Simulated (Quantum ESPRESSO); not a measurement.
SiC (Moissanite 3C):

```xyz
2
Lattice="0.0000 2.1790 2.1790 2.1790 0.0000 2.1790 2.1790 2.1790 0.0000" Properties=species:S:1:pos:R:3 pbc="T T T"
Si    0.0000    0.0000    0.0000
C     3.2685    3.2685    3.2685
```

* Program: Quantum ESPRESSO 7.5
* Task: phonons
* Functional: RPBE
* Potentials or basis: PseudoDojo 0.4.1 SR PBE standard
* Cutoff: 1116 eV
* Density cutoff: 4463 eV
* k mesh: 6 × 6 × 6, shifted
* Occupations: fermi-dirac, width 0.05 eV
* Spin: no spin polarisation
* Mixing beta: 0.5
* Most SCF iterations: 120
* SCF threshold: 4e-10 Ry

The first run showed a gap, so the response started from a second, tighter run with fixed occupations.

Task: How polar is the lattice: what are the Born charges, the two dielectric constants and the LO-TO splitting?

Result: Born charges ±2.69 e; dielectric constants 6.88 (electrons alone) and 10.16 (static); transverse and longitudinal modes at 791 and 961 cm⁻¹.

Caveat: the cell is more than 3 GPa from zero pressure, which shifts response properties.

Run time: the RPBE phonon run behind this needed 41 s on one thread of Intel Xeon 6975P-C (Granite Rapids). The host was shared with other jobs.
